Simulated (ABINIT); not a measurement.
MoPt:

```xyz
2
Lattice="2.8215 0.0000 0.0000 -1.4107 2.4435 0.0000 0.0000 0.0000 4.5271" Properties=species:S:1:pos:R:3 pbc="T T T"
Pt    0.0000    1.6290    2.2635
Mo    1.4107    0.8145    0.0000
```

The cell comes from a database or a generator and needn't be the stable form of this composition.

* Program: ABINIT 10.8.3 (patched build)
* Task: relaxation of cell and atoms
* Functional: BLYP
* Potentials or basis: JTH PAW PBE v2.0
* Cutoff: 517 eV
* k mesh: 11 × 11 × 6
* Occupations: fermi-dirac, width 0.05 eV
* Spin: no spin polarisation

At the start: pressure 11.0 GPa; volume 15.61 Å³/atom.

Q: How do energy, volume and symmetry change on relaxing?

A: Over 6 steps the energy falls by 22.6 meV/atom and the volume is 16.29 Å³/atom (+4.4 %); space group P-6m2 (No. 187, to 0.05 Å).

The path:
```
step  energy change (eV)  largest force (eV/Å)  pressure (GPa)  volume (Å³)
   1              0.0000                0.0000           10.96        31.21
   2             -0.0429                0.0000            2.28        32.27
   3             -0.0451                0.0000            0.16        32.56
   4             -0.0451                0.0000            0.00        32.58
   5             -0.0451                0.0000            0.00        32.59
   6             -0.0451                0.0000            0.00        32.59
```

Final structure:
```
Pt Mo
1.0
     2.86120    0.00000    0.00000
    -1.43060    2.47787    0.00000
     0.00000    0.00000    4.59616
Pt Mo
1 1
Direct
  0.33333 0.66667 0.50000
  0.66667 0.33333 0.00000
```

Caveat: the PAW data sets were made with another functional, which shifts forces and pressure a little.

Timing: the BLYP cell relaxation behind this (2 atoms in its input) took 3.2 min on one thread of Arm Neoverse V2. Command: `abinit run.abi > log 2>&1`. The host was shared with other jobs, which can slow a run.
